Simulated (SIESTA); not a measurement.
**SnSeS under changes of volume**

One of the cells (25.975 Å³/atom); the others are scaled copies at fixed shape and fractional positions:

```
Sn Se S
1.0
     3.76020    0.00000    0.00000
    -1.88010    3.25643    0.00000
     0.00000    0.00000    6.36403
Sn Se S
1 1 1
Direct
  0.33333 0.66667 0.00765
  0.00000 0.00000 0.75771
  0.66667 0.33333 0.23464
```

The cell comes from a database or a generator and needn't be the stable form of this composition.

```yaml
Program: SIESTA 5.4.2
Functional: LDA
Potentials_or_basis: PseudoDojo 0.4 standard (LDA files)
Basis: DZP (energy shift 0.003 Ry; two zetas on semicore shells)
Grid_cutoff: 500 Ry
Energy_shift: 0.003 Ry
k_mesh: 8 × 8 × 4
Occupations: fermi-dirac, width 0.05 eV
Spin: no spin polarisation
```

| volume (Å³/atom) | energy over the lowest point (meV/atom) | pressure (GPa) | gap on the mesh (eV) | largest force (eV/Å) |
| --- | --- | --- | --- | --- |
| 24.417 | ? | ? | ? | ? |
| 24.936 | 4.76 | 2.3 | 0.98 | 0.858 |
| 25.456 | 0.00 | 0.7 | 0.94 | 0.627 |
| 25.975 | 0.07 | -0.7 | 0.90 | 0.420 |
| 26.495 | 4.43 | -2.0 | 0.86 | 0.225 |
| 27.015 | 12.59 | -3.0 | 0.83 | 0.189 |
| 27.534 | 24.12 | -4.0 | 0.79 | 0.293 |

Task: What does the run at 24.417 Å³/atom give?

Result: Energy over the lowest point 14.98 meV/atom; pressure 4.1 GPa; gap on the mesh 1.01 eV; largest force 1.114 eV/Å.

Worked out: A Birch-Murnaghan fit of order 3 (a polynomial in V^(-2/3)) to the other rows has its minimum at 25.71 Å³/atom with B0 = V·E''(V) = 69 GPa and B' = 4.9 at fixed shape and positions, which overstates the stiffness. It gives 14.93 meV/atom at 24.417 Å³/atom, against the run's 14.98, and -dE/dV = 4.0 GPa, against 4.1. A straight line through the other rows of the gap, of slope -1.9 eV per unit of ln V, extrapolates to 1.02 eV, against the run's 1.01.

Energies are extrapolated to zero smearing.

Caveats: spin-orbit coupling is left out, which moves the levels of the heavy elements; the basis of atomic orbitals isn't converged, which shifts pressures, moduli and gaps; forces of over 1 eV/Å show positions far from the minimum, so gaps and moduli don't describe the material at rest (some runs).

A mesh can miss the band edges.

Cost: 7 timed runs behind this (LDA single point; inputs of 3 atoms) needed 43 to 48 s of wall time each (median 45 s), on one thread of Arm Neoverse V1. Launch command of the longest: `siesta SnSeS.fdf > SnSeS.out 2>&1`. The hosts were shared, so the times are rough.
